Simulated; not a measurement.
Defect calculation, host WS2

All numbers below come from an electronic-structure code, DFT PBE, scalar-relativistic, plane waves, PAW. Run with 420 eV cutoff, 2×2×2 k-mesh, shifted by half a step, Gaussian smearing of 0.01 eV, collinear spin in charge +1, -1 alone.

Host crystal, relaxed:

```
CELL_PARAMETERS angstrom
1.59387 0.92022 7.47445
-1.59387 0.92022 7.47445
0.00000 -1.84045 7.47445
ATOMIC_POSITIONS crystal
W 0.00068 0.00068 0.00068
S 0.40407 0.40407 0.40407
S 0.26395 0.26395 0.26395
```

Supercell of 39 atoms, rows in host cell vectors: -2 1 2; 2 -2 1; 1 2 -2. Atoms relax at the host's cell from a start displaced at random by 0.05 Å near the defect, so other minima may exist. The cell is small, so energies carry finite-size errors of tenths of an eV. The host's Kohn–Sham gap is 1.64 eV. Atoms are taken from and returned to the elements' standard states. Charged cells are corrected for image charges with the computed static dielectric tensor (mean 8.8) and aligned with the host's potential at far atoms (alignment terms reach 0.34 eV). No band-filling term is added, and the Fermi level counts from the host's valence band top.

Spin-orbit coupling is left out, which matters for the bands and energies of heavy elements. Starting moments were lost in some runs.

The defect is a foreign atom on a W site at (0.001, 0.001, 0.001) of the host cell.

```tsv
charge	E_f at the valence band top (eV)	over the neutral state (eV)	moment (μB)	largest move (Å)	atoms near the site
+1	6.08	0.09	0.50	0.75	2 S at 2.31 Å, 2 S at 2.32 Å, 1 W at 2.61 Å, 1 W at 2.63 Å
0	5.99	0.00	0.00	0.78	2 S at 2.31 Å, 2 S at 2.32 Å, 1 W at 2.60 Å, 1 W at 2.61 Å
-1	7.01	1.02	0.00	0.77	4 S at 2.32 Å, 1 W at 2.60 Å, 1 W at 2.62 Å
```

Among the charges computed the stable one is 0 at the valence band top, changing to -1 at 1.02 eV. In charge +1 the extra carrier would gain by moving to a band edge of the host, so it isn't bound in the gap. In charge +1, -1 the cell has partly filled bands: a level of the defect may be part filled, the carrier may sit in the host's bands, or levels may cross between the k points, so transitions that involve it are doubtful. Fractional moments come from partly filled bands of the small cell.

(1) Which element is it? Judge by the nearest distance in charge 0 and covalent radii.
A. Sc
B. S
C. Na
D. Hf
E. Nb

Results:

(1) B. The nearest neighbour is S at 2.31 Å, and the summed covalent radii with S are 2.80 Å for Hf, 2.71 Å for Na, 2.69 Å for Nb, 2.10 Å for S, 2.75 Å for Sc, so S fits best. Bonds can miss such sums by a tenth of an ångström or more.

This form isn't the usual stable structure of the compound.

Timing: 6 of the runs behind this took 3.5 s to 3.1 min of wall time each (median 98 s), on 1 to 10 threads of Intel Xeon 6975P-C (Granite Rapids) or Intel Xeon Platinum 8259CL (Skylake/Cascade Lake), where recorded. For example: PBE single point, 8.5 s on 4 threads; PBE relaxation (3 runs), 2.8 to 3.1 min each on 4 threads. Launch command of the longest: `dft run input.yaml --threads 4 --pin off --max-ram 10240MiB --backend cpu --events-out ev --progress --plain --runs-dir out`. This isn't a like-for-like benchmark. Some machines were shared, and the program was a development build.
